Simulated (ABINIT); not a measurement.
Crystal: CuO.

```
Cu O
1.0
     1.99097   -2.15355    0.00000
     1.99097    2.15355    0.00000
     0.00000    0.00000    5.15593
Cu O
2 2
Cartesian
  0.9955 -1.0768 0.0000
  0.9955 1.0768 2.5780
  1.9910 0.0000 1.2890
  1.9910 0.0000 3.8669
```

Measurements of this composition are mostly on another form, of space group No. 15.

| Item | Value |
| --- | --- |
| Program | ABINIT 10.8.3 (patched build) |
| Task | relaxation of cell and atoms |
| Functional | PBEsol |
| Potentials or basis | JTH PAW PBE v2.0 |
| Cutoff | 707 eV |
| k mesh | 5 × 5 × 3 |
| Occupations | fermi-dirac, width 0.05 eV |
| Spin | no spin polarisation |

At the start: pressure -5.6 GPa; volume 11.05 Å³/atom.

**Question.** Where does the relaxation end?

**Answer.** Over 10 steps the energy falls by 8.5 meV/atom and the volume is 10.68 Å³/atom (-3.3 %); space group P4_2/mmc (No. 131, to 0.05 Å).

Step by step:
| step | energy change (eV) | largest force (eV/Å) | pressure (GPa) | volume (Å³) |
| --- | --- | --- | --- | --- |
| 1 | 0.0000 | 0.0000 | -5.60 | 44.21 |
| 2 | -0.0207 | 0.0000 | -2.88 | 43.46 |
| 3 | -0.0279 | 0.0000 | 0.16 | 42.69 |
| 4 | -0.0283 | 0.0000 | 0.09 | 42.70 |
| 5 | -0.0303 | 0.0000 | 0.00 | 42.62 |
| 6 | -0.0305 | 0.0000 | 0.04 | 42.61 |
| 7 | -0.0328 | 0.0000 | 0.26 | 42.59 |
| 8 | -0.0338 | 0.0000 | 0.29 | 42.63 |
| 9 | -0.0339 | 0.0000 | 0.12 | 42.69 |
| 10 | -0.0340 | 0.0000 | 0.01 | 42.74 |

Final structure:
```
CELL_PARAMETERS angstrom
2.04602 -2.04258 0.00000
2.04602 2.04258 0.00000
0.00000 0.00000 5.11295
ATOMIC_POSITIONS crystal
Cu 0.50000 0.00000 0.00000
Cu 0.00000 0.50000 0.50000
O 0.50000 0.50000 0.25000
O 0.50000 0.50000 0.75000
```

Caveat: the k mesh is coarse (spacing up to 0.43 Å⁻¹), so the values aren't converged; the PAW data sets were made with another functional, which shifts forces and pressure a little; the run has no spin polarisation.

Run time: the PBEsol cell relaxation behind this (4 atoms in its input) took 11 min of wall time on one thread of Arm Neoverse V1. The command was `abinit run.abi > log 2>&1`. The host was shared with other jobs.
